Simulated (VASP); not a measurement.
HfS2:

```xyz
3
Lattice="3.6397 0.0000 0.0000 -1.8198 3.1520 0.0000 0.0000 0.0000 6.0556" Properties=species:S:1:pos:R:3 pbc="T T T"
Hf    0.0000    0.0000    0.0000
S     0.0000    2.1014    1.4294
S     1.8198    1.0507    4.6262
```

The cell is a database's computed one.

Base run:

- Program: VASP 6.6.1
- Functional: TPSS
- Potentials or basis: VASP PAW PBE potentials, release 64 (Hf_pv, S)
- Cutoff: 520 eV
- k mesh: 8 × 8 × 5
- Occupations: fermi-dirac, width 0.05 eV
- Spin: no spin polarisation

Its results: band gap on the k mesh 1.28 eV, indirect (least direct gap 2.00 eV); pressure 1.0 GPa; largest force 0.147 eV/Å.

**Question.** After a change of settings the same cell gave: band gap on the k mesh 1.24 eV, indirect (least direct gap 1.97 eV); pressure -0.1 GPa; largest force 0.112 eV/Å. Which change was it?
A. functional from TPSS to PBE; occupations from fermi-dirac, width 0.05 eV to gaussian, width 0.012 eV
B. functional from TPSS to MS2; further incar settings from ALGO = Normal; EDIFF = 1e-06; NBANDS = 18 to ALGO = Normal; EDIFF = 1e-06
C. functional from TPSS to revTPSS

**Answer.** C.

Caveats: the PAW data sets were made with another functional, which shifts forces and pressure a little; spin-orbit coupling is left out, which moves the levels of the heavy elements; this functional lacks dispersion, which binds the layers, so the pressure and a relaxed spacing across them are unreliable.

Wall time of the runs with 3 atoms in the input: PBE single point, 39 s; TPSS band structure, 6.6 min; revTPSS band structure, 6.8 min; MS2 band structure, 7.6 min. They ran on one MPI rank of Intel Xeon Platinum 8488C (Sapphire Rapids). Launch command: `mpirun -np 1 vasp_std > vasp.out`. The times give a sense of scale, and aren't a controlled comparison. The hosts were shared with other jobs.
